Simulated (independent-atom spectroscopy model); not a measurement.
## X-ray fluorescence of ScPIr

Material: ScPIr, density 9.784 g/cm³ (from a DFT-relaxed cell). Calculated with the Sherman equation for a thick sample under monochromatic light: primary fluorescence only, ideal detector. Only a fixed set of main lines is modelled (Kα, Kβ; from Sc Lℓ, Lη, Lα, Lβ1-4,6,15, Lγ1-3; from Gd Mα and Mβ, which are rough), and Siegbahn partners within 80 eV are merged at their weighted mean. Lines under 1 keV or 0.3 % are left out.

Conditions: 17.479 keV photons, incidence 45°, take-off 45° from the surface.

```
energy (keV)  assignment  relative intensity  depth (μm)
       1.979    Ir Mα1,2                 3.0        0.71
       2.052       Ir Mβ                 1.2        0.65
       4.089    Sc Kα1,2                 1.6        0.82
       8.041       Ir Lℓ                 3.9         2.9
       9.167    Ir Lα1,2               100.0         3.6
       9.650       Ir Lη                 1.7         3.9
      10.510      Ir Lβ4                 9.1         4.4
      10.525      Ir Lβ6                 1.4         4.4
      10.708      Ir Lβ1                73.0         4.5
      10.868      Ir Lβ3                11.3         4.6
      10.919   Ir Lβ2,15                23.5         4.6
      12.513      Ir Lγ1                11.4         3.6
      12.841      Ir Lγ2                 1.6         3.2
      12.924      Ir Lγ3                 2.1         3.2
```

The depth is the 1/e sampling depth of each line in this geometry.

**Question.** How do the shares of the listed intensity compare with the atomic fractions?

**Answer.** Ir: 99.4 % of the intensity, 33.3 % of the atoms; Sc: 0.6 % of the intensity, 33.3 % of the atoms. Excitation, fluorescence yield and absorption in the matrix differ from line to line. No peak is listed for P (not excited, outside the range or under the cut).
